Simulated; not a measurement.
Crystal: ZrSe3.

```
Zr Se
1.0
     5.41090    0.00000    0.00000
     0.00000    3.74880    0.00000
    -1.22942    0.00000    9.36363
Zr Se
2 6
Cartesian
  3.4459 2.8116 3.2211
  0.7356 0.9372 6.1425
  -0.4156 2.8116 7.7812
  4.5971 0.9372 1.5825
  1.9280 2.8116 7.7344
  2.2535 0.9372 1.6293
  0.7395 2.8116 4.1762
  3.4420 0.9372 5.1875
```

Base run:

| Property | Result |
| --- | --- |
| Program | unnamed code |
| Functional | PBEsol |
| Potentials or basis | built-in PAW |
| Cutoff | 420 eV |
| Density cutoff | 1680 eV |
| k mesh | 5 × 7 × 3 |
| Occupations | fermi-dirac, width 0.05 eV |
| Spin | no spin polarisation |
| Hubbard terms | Zr d U = 8 eV |

Its results: band gap on the k mesh 0.80 eV, indirect (least direct gap 1.05 eV); pressure 5.0 GPa; largest force 0.675 eV/Å.

Question: The run is repeated on the same cell with these changes: hubbard terms from Zr d U = 8 eV to Zr d U = 1 eV. What comes out?

Answer: Band gap on the k mesh 0.60 eV, indirect (least direct gap 0.75 eV); pressure 0.1 GPa; largest force 0.297 eV/Å.

Caveats: the k mesh misses the band edges, so the gap on the mesh is wider than the one along the path; this functional lacks dispersion, which binds the layers, so the pressure and a relaxed spacing across them are unreliable; the PAW data sets come from PBE, with cores solved anew for the run's functional, which leaves a small shift of forces and pressure.

Not every run made on this cell is shown here.

Of two timed runs behind this (PBEsol+U band structure; inputs of 8 atoms), the shorter needed 25 s of wall time and the longer 29 s, on 4 threads of Arm Neoverse V1. Launch command: `dft run input.yaml --threads 4 --pin off --max-ram 11264MiB --backend cpu --events-out ev --progress --plain --runs-dir out`. The hosts were shared, so the times are rough. The program was a development build.
